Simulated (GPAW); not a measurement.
## TiB2 in GPAW: the effect of target pressure

The system is TiB2.

```xyz
3
Lattice="3.0292 0.0000 0.0000 -1.5146 2.6234 0.0000 0.0000 0.0000 3.2284" Properties=species:S:1:pos:R:3 pbc="T T T"
Ti    0.0000    0.0000    0.0000
B     1.5146    0.8745    1.6142
B     0.0000    1.7489    1.6142
```

Alike in all runs:

```yaml
Program: GPAW 26.7.0
Task: relaxation of cell and atoms
Functional: PBEsol
Potentials_or_basis: PAW data sets generated in the run's folder for this functional
Cutoff: 800 eV
Basis: pw
k_mesh: 7 × 7 × 6
Occupations: fermi-dirac, width 0.05 eV
Spin: no spin polarisation
```

Each run relaxes the cell or the atoms first.

```tsv
target pressure	target pressure	relaxed volume (Å³/atom)
0 GPa	-	8.39
2 GPa	2 GPa	8.33
5 GPa	5 GPa	8.24
10 GPa	10 GPa	8.10
20 GPa	20 GPa	?
30 GPa	30 GPa	7.64
```

Task: What does the run with target pressure 20 GPa give?

Result: Relaxed volume 7.85 Å³/atom.

Worked out: In Murnaghan's law V^(-B') rises as a straight line in P. The other rows fit best with B' = 3.9, V0 = 8.39 Å³/atom and B0 = 265 GPa, which gives 7.85 Å³/atom at 20 GPa, against the run's 7.85.

Caveats: the real-space grid changes only in steps as the cell moves.

Timing: 6 timed runs behind this (PBEsol cell relaxation; inputs of 3 atoms) took 56 to 88 s of wall time each (median 72 s), on one thread of Arm Neoverse V2. The hosts were shared with other jobs, which can slow a run.
